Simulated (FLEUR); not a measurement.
# MnAu (Pm-3m) in FLEUR: convergence with k mesh

Aim: find how far k mesh must go before the results for MnAu settle, at PBE. This setting moves, with any that are tied to it; all else stays.

Program: FLEUR MaX-R8.1 (later development tree). These are calculated values, not measurements. Logs are shortened: lines on timing, memory, paths and dates and some standing lists are left out, and cuts for length are marked.

### Step 1. The structure

It takes space group Pm-3m (No. 221, cubic). The conventional cell has a = 3.208 Å, b = 3.208 Å, c = 3.208 Å, α = 90.00°, β = 90.00°, γ = 90.00°. Around Au (site symmetry m-3m) lie 8 Mn at 2.78 Å. Mn (site symmetry m-3m) is surrounded by 8 Au at 2.78 Å.

The cell comes from a database or a generator and needn't be the stable form of this composition.

### Step 2. With k mesh 2 × 2 × 2

Contents of inp.xml:

```xml
<?xml version="1.0" encoding="UTF-8" standalone="no"?>
<fleurInput fleurInputVersion="0.39">
   <comment>
      MnAu                                                                                                
   </comment>
   <calculationSetup>
      <cutoffs Kmax="4.1" Gmax="12.7" GmaxXC="12.7" numbands="0"/>
      <scfLoop itmax="60" minDistance="0.00001" maxIterBroyd="15" imix="Anderson" alpha="0.05" precondParam="0.0" spinf="2.0" sdNocoIR="T"/>
      <coreElectrons ctail="T" frcor="F" kcrel="0" coretail_lmax="0"/>
      <xcFunctional name="pbe" relativisticCorrections="F"/>
      <magnetism jspins="2"/>
      <soc l_soc="F" theta="0.0" phi="0.0" spav="F"/>
      <expertModes spex="0" secvar="F"/>
      <geometryOptimization l_f="T" forcealpha="1.0" forcemix="BFGS" epsdisp="0.0005" epsforce="0.0002"/>
      <ldaU l_linMix="F" mixParam="0.05" spinf="1.0"/>
   </calculationSetup>
   <cell>
      <bzIntegration valenceElectrons="34.0" mode="hist" fermiSmearingEnergy="0.00183747">
         <kPointListSelection listName="default-1"/>
         <!-- k-points included here -->
         <xi:include xmlns:xi="http://www.w3.org/2001/XInclude" href="kpts.xml"> </xi:include>
      </bzIntegration>
      <!-- symmetry operations included here -->
      <xi:include xmlns:xi="http://www.w3.org/2001/XInclude" href="sym.xml"> </xi:include>
      <bulkLattice scale="1.0">
         <bravaisMatrix>
            <row-1>    6.0617842262754751     0.0000000000000000     0.0000000000000000</row-1>
            <row-2>    0.0000000000000000     6.0617842262754751     0.0000000000000000</row-2>
            <row-3>    0.0000000000000000     0.0000000000000000     6.0617842262754751</row-3>
         </bravaisMatrix>
      </bulkLattice>
   </cell>
   <atomSpecies>
      <species name="Gold (Au)" element="Au" atomicNumber="79">
         <mtSphere radius="2.41" gridPoints="803" logIncrement="0.017"/>
         <atomicCutoffs lmax="10" lnonsphr="10"/>
         <electronConfig flipSpins="F">
            <coreConfig>(1s1/2) (2s1/2) (2p1/2) (2p3/2) (3s1/2) (3p1/2) (3p3/2) (4s1/2) (3d3/2) (3d5/2) (4p1/2) (4p3/2) (4d3/2) (4d5/2) (4f5/2) (4f7/2)</coreConfig>
            <valenceConfig>(5s1/2) (5p1/2) (5p3/2) (6s1/2) (5d3/2) (5d5/2)</valenceConfig>
            <stateOccupation state="(6s1/2)" spinUp="0.500000" spinDown="0.500000"/>
         </electronConfig>
         <energyParameters s="6" p="6" d="5" f="5"/>
         <lo type="SCLO" l="0" n="5" eDeriv="0"/>
         <lo type="SCLO" l="1" n="5" eDeriv="0"/>
         <lo type="SCLO" l="1" n="5" eDeriv="1"/>
         <lo type="SCLO" l="2" n="5" eDeriv="2"/>
         <lo type="SCLO" l="3" n="5" eDeriv="2"/>
      </species>
      <species name="Manganese 4.001" element="Mn" atomicNumber="25">
         <mtSphere radius="2.41" gridPoints="803" logIncrement="0.015"/>
         <atomicCutoffs lmax="10" lnonsphr="10"/>
         <electronConfig flipSpins="F">
            <coreConfig>(1s1/2) (2s1/2) (2p1/2) (2p3/2)</coreConfig>
            <valenceConfig>(3s1/2) (3p1/2) (3p3/2) (4s1/2) (3d3/2) (3d5/2)</valenceConfig>
            <stateOccupation state="(3d3/2)" spinUp="1.5005" spinDown="0.4995"/>
            <stateOccupation state="(3d5/2)" spinUp="3.0" spinDown="0.0"/>
         </electronConfig>
         <energyParameters s="4" p="4" d="3" f="4"/>
         <lo type="SCLO" l="0" n="3" eDeriv="0"/>
         <lo type="SCLO" l="1" n="3" eDeriv="0"/>
         <lo type="SCLO" l="1" n="3" eDeriv="1"/>
         <lo type="SCLO" l="2" n="3" eDeriv="2"/>
         <lo type="SCLO" l="3" n="4" eDeriv="2"/>
      </species>
   </atomSpecies>
   <atomGroups>
      <atomGroup species="Gold (Au)">
         <relPos label="                   1">.0000000000 .0000000000 .0000000000</relPos>
         <force calculate="T" relaxXYZ="TTT"/>
      </atomGroup>
      <atomGroup species="Manganese 4.001">
         <relPos label="                   2">1.000/2.000 1.000/2.000 1.000/2.000</relPos>
         <force calculate="T" relaxXYZ="TTT"/>
      </atomGroup>
   </atomGroups>
   <output dos="F" band="F" slice="F">
      <checks vchk="F" cdinf="F"/>
      <bandDOS minEnergy="-.5*Htr" maxEnergy="0.5*Htr" sigma="0.015" storeEVData="T"/>
      <vacuumDOS vacdos="F" integ="F" star="F" nstars="0" locx1="0.0" locy1="0.0" locx2="0.0" locy2="0.0" nstm="0" tworkf="0.0"/>
      <unfoldingBand unfoldBand="F" supercellX="1" supercellY="1" supercellZ="1"/>
      <plotting iplot="0" polar="F">
         <plot TwoD="T" vec1="  1.0  0.0  0.0" vec2="  0.0  1.0  0.0" vec3="  0.0  0.0  1.0" zero="  0.0  0.0  0.0" file="plot"/>
      </plotting>
      <chargeDensitySlicing numkpt="0" minEigenval="0.0" maxEigenval="0.0" nnne="0" pallst="F"/>
      <specialOutput eonly="F"/>
      <moessbauerParams electricFieldGradient="T" isomerShift="T" coreHyperfine="T" valenceHyperfine="T"/>
      <magneticCircularDichroism mcd="F" energyLo="-10.0" energyUp="0.0"/>
   </output>
  <!-- We include the file relax.xml here to enable relaxations (see documentation) -->
  <xi:include xmlns:xi="http://www.w3.org/2001/XInclude" href="relax.xml"> <xi:fallback/> </xi:include>
</fleurInput>
```

Contents of crystal.txt:

```
MnAu
&input cartesian=F /
3.2077580700  0.0000000000  0.0000000000
0.0000000000  3.2077580700  0.0000000000
0.0000000000  0.0000000000  3.2077580700
1.8897261246
1.0 1.0 1.0

2
79 0.0000000000  0.0000000000  0.0000000000
25 0.5000000000  0.5000000000  0.5000000000 : 4.001

&kpt div1=2 div2=2 div3=2 gamma=T /
```

Potentials or basis: all-electron, FLAPW.

On the command line:

```sh
$ inpgen -f crystal.txt -profile fastHighL
$ # inp.xml edited to the form shown
$ fleur_MPI
```

Standard output:

```text
Welcome to FLEUR        (www.flapw.de)
      MaX-Release 8.1          (www.max-centre.eu)

 ========== k-point set info ==========
 Selected k-point list: default-1
 k-point list type: mesh
 2 x 2 x 2
 Number of k points: 4

 ------------Calculation Setup---------------------------
 Number of MPI-tasks      :            1
 Number of PE/node        :            1
 Number of OMP-threads    :            1
 Most efficient MPI parallelization for:
           1           2           4
 Additional eigenvalue parallelization possible
 Number of basis functions:          350
 Approximate size of matrices (H+S) per k-point:         0.002 GB
 --------------------------------------------------------
 Iteration:     1   Distance:      19.44455591 me/bohr^3
 Iteration:     2   Distance:      11.19602861 me/bohr^3
 Iteration:     3   Distance:       9.01048453 me/bohr^3
 Iteration:     4   Distance:       5.92897032 me/bohr^3
 Iteration:     5   Distance:       5.06305596 me/bohr^3
 Iteration:     6   Distance:       4.48122755 me/bohr^3
 Iteration:     7   Distance:       2.64304787 me/bohr^3
 Iteration:     8   Distance:       2.12071101 me/bohr^3
 Iteration:     9   Distance:       1.65856737 me/bohr^3
 Iteration:    10   Distance:       0.73835916 me/bohr^3
[... 6 lines left out ...]
 Iteration:    17   Distance:       0.02121251 me/bohr^3
 Iteration:    18   Distance:       0.00885687 me/bohr^3
 Iteration:    19   Distance:       0.00660768 me/bohr^3
 Iteration:    20   Distance:       0.00440473 me/bohr^3
 Iteration:    21   Distance:       0.00141844 me/bohr^3
 Iteration:    22   Distance:       0.00114854 me/bohr^3
 Iteration:    23   Distance:       0.00006656 me/bohr^3
 Iteration:    24   Distance:       0.00001995 me/bohr^3
 Iteration:    25   Distance:       0.00002466 me/bohr^3
 Iteration:    26   Distance:       0.00000389 me/bohr^3

 ********************************************************************
 Run finished successfully
 Stop message:
   Structural relaxation: Done
 ********************************************************************
```

Wall time 44 s (1 thread of Arm Neoverse V1, shared host); peak memory 0.08 GiB.

What came out:

* Free energy: -549848.0112 eV
* Band gap on the k mesh: none (metal or under the smearing width)
* Net moment: 5.23 μB per cell
* Site moments: Au +0.19; Mn +4.39 μB
* Valence electrons inside the program's atomic spheres: Au 17.26; Mn 13.63 (radii Au 2.41, Mn 2.41 bohr)

### Step 3. With k mesh 3 × 3 × 3

inp.xml is that of step 2.

Changes to crystal.txt since step 2:

```diff
@@ -12,2 +12,2 @@
 
-&kpt div1=2 div2=2 div3=2 gamma=T /
+&kpt div1=3 div2=3 div3=3 gamma=T /
```

Potentials or basis: all-electron, FLAPW.

On the command line:

```sh
$ inpgen -f crystal.txt -profile fastHighL
$ # inp.xml edited to the form shown
$ fleur_MPI
```

Wall time 41 s (1 thread of Arm Neoverse V1, shared host); peak memory 0.07 GiB.

Results:

```
Free energy                                           : -549849.0635 eV
Band gap on the k mesh                                : none (metal or under the smearing width)
Net moment                                            : 3.45 μB per cell
Site moments                                          : Au +0.00; Mn +3.44 μB
Valence electrons inside the program's atomic spheres : Au 17.18; Mn 13.71 (radii Au 2.41, Mn 2.41 bohr)
```

### Step 4. With k mesh 4 × 4 × 4

inp.xml is that of step 3.

Changes to crystal.txt since step 3:

```diff
@@ -12,2 +12,2 @@
 
-&kpt div1=3 div2=3 div3=3 gamma=T /
+&kpt div1=4 div2=4 div3=4 gamma=T /
```

On the command line:

```sh
$ inpgen -f crystal.txt -profile fastHighL
$ # inp.xml edited to the form shown
$ fleur_MPI
```

It took 68 s on 1 thread of Arm Neoverse V1, shared host; peak memory 0.08 GiB.

Results:

- Free energy: -549849.3836 eV
- Band gap on the k mesh: none (metal or under the smearing width)
- Net moment: 4.34 μB per cell
- Site moments: Au +0.16; Mn +4.07 μB
- Valence electrons inside the program's atomic spheres: Au 17.19; Mn 13.63 (radii Au 2.41, Mn 2.41 bohr)

### Step 5. With k mesh 6 × 6 × 6

inp.xml is that of step 4.

Changes to crystal.txt since step 4:

```diff
@@ -12,2 +12,2 @@
 
-&kpt div1=4 div2=4 div3=4 gamma=T /
+&kpt div1=6 div2=6 div3=6 gamma=T /
```

On the command line:

```sh
$ inpgen -f crystal.txt -profile fastHighL
$ # inp.xml edited to the form shown
$ fleur_MPI
```

Run time: 1.9 min. Hardware: 1 thread of Arm Neoverse V1, shared host; peak memory 0.08 GiB.

What came out:

- Free energy: -549849.2604 eV
- Band gap on the k mesh: none (metal or under the smearing width)
- Net moment: 4.09 μB per cell
- Site moments: Au +0.09; Mn +3.92 μB
- Valence electrons inside the program's atomic spheres: Au 17.19; Mn 13.65 (radii Au 2.41, Mn 2.41 bohr)

### Step 6. With k mesh 7 × 7 × 7

inp.xml is that of step 5.

Changes to crystal.txt since step 5:

```diff
@@ -12,2 +12,2 @@
 
-&kpt div1=6 div2=6 div3=6 gamma=T /
+&kpt div1=7 div2=7 div3=7 gamma=T /
```

Potentials or basis: all-electron, FLAPW.

On the command line:

```sh
$ inpgen -f crystal.txt -profile fastHighL
$ # inp.xml edited to the form shown
$ fleur_MPI
```

It took 2.2 min on 1 thread of Arm Neoverse V1, shared host; peak memory 0.08 GiB.

Results:

```yaml
Free_energy: -549849.2775 eV
Band_gap_on_the_k_mesh: none (metal or under the smearing width)
Net_moment: 4.29 μB per cell
Site_moments: Au +0.13; Mn +4.05 μB
Valence_electrons_inside_the_program's_atomic_spheres: Au 17.19; Mn 13.64 (radii Au 2.41, Mn 2.41 bohr)
```

### Step 7. With k mesh 8 × 8 × 8

inp.xml is that of step 6.

Changes to crystal.txt since step 6:

```diff
@@ -12,2 +12,2 @@
 
-&kpt div1=7 div2=7 div3=7 gamma=T /
+&kpt div1=8 div2=8 div3=8 gamma=T /
```

On the command line:

```sh
$ inpgen -f crystal.txt -profile fastHighL
$ # inp.xml edited to the form shown
$ fleur_MPI
```

It took 3.8 min on 1 thread of Arm Neoverse V1, shared host; peak memory 0.08 GiB.

Results:

```yaml
Free_energy: -549849.2692 eV
Band_gap_on_the_k_mesh: none (metal or under the smearing width)
Net_moment: 4.06 μB per cell
Site_moments: Au +0.08; Mn +3.91 μB
Valence_electrons_inside_the_program's_atomic_spheres: Au 17.19; Mn 13.65 (radii Au 2.41, Mn 2.41 bohr)
```

### Step 8. With k mesh 10 × 10 × 10

inp.xml is that of step 7.

Changes to crystal.txt since step 7:

```diff
@@ -12,2 +12,2 @@
 
-&kpt div1=8 div2=8 div3=8 gamma=T /
+&kpt div1=10 div2=10 div3=10 gamma=T /
```

On the command line:

```sh
$ inpgen -f crystal.txt -profile fastHighL
$ # inp.xml edited to the form shown
$ fleur_MPI
```

Run time: 4.9 min. Hardware: 1 thread of Arm Neoverse V1, shared host; peak memory 0.09 GiB.

What came out:

- Free energy: -549849.2692 eV
- Band gap on the k mesh: none (metal or under the smearing width)
- Net moment: 4.17 μB per cell
- Site moments: Au +0.11; Mn +3.98 μB
- Valence electrons inside the program's atomic spheres: Au 17.19; Mn 13.64 (radii Au 2.41, Mn 2.41 bohr)

### Step 9. With k mesh 12 × 12 × 12

inp.xml is that of step 8.

Changes to crystal.txt since step 8:

```diff
@@ -12,2 +12,2 @@
 
-&kpt div1=10 div2=10 div3=10 gamma=T /
+&kpt div1=12 div2=12 div3=12 gamma=T /
```

Potentials or basis: all-electron, FLAPW.

On the command line:

```sh
$ inpgen -f crystal.txt -profile fastHighL
$ # inp.xml edited to the form shown
$ fleur_MPI
```

Run time: 8.2 min. Hardware: 1 thread of Arm Neoverse V1, shared host; peak memory 0.09 GiB.

Results:

* Free energy: -549849.2717 eV
* Band gap on the k mesh: none (metal or under the smearing width)
* Net moment: 4.13 μB per cell
* Site moments: Au +0.09; Mn +3.96 μB
* Valence electrons inside the program's atomic spheres: Au 17.19; Mn 13.64 (radii Au 2.41, Mn 2.41 bohr)

### Step 10. Result

```tsv
k mesh	energy less the tightest run, at zero smearing (meV/atom)	largest site moment (μB)	SCF cycles	CPU time (s)	peak memory (GiB)
2 × 2 × 2	632.86	4.39	27	44	0.08
3 × 3 × 3	103.58	3.44	23	41	0.07
4 × 4 × 4	-56.12	4.07	23	67	0.08
6 × 6 × 6	6.82	3.92	23	120	0.08
7 × 7 × 7	-3.80	4.05	23	130	0.08
8 × 8 × 8	1.48	3.91	24	230	0.08
10 × 10 × 10	1.48	3.98	23	290	0.09
12 × 12 × 12	0.00	3.96	23	490	0.09
```

Against the tightest run, the largest site moment stays within 0.02 μB from 10 × 10 × 10 on. Not settled before the last step: the energy (to 1 meV/atom). Meshes of other sizes hit other points, so gaps and Fermi surfaces needn't settle smoothly. The tightest run that finished is the yardstick and may itself not be fully converged.
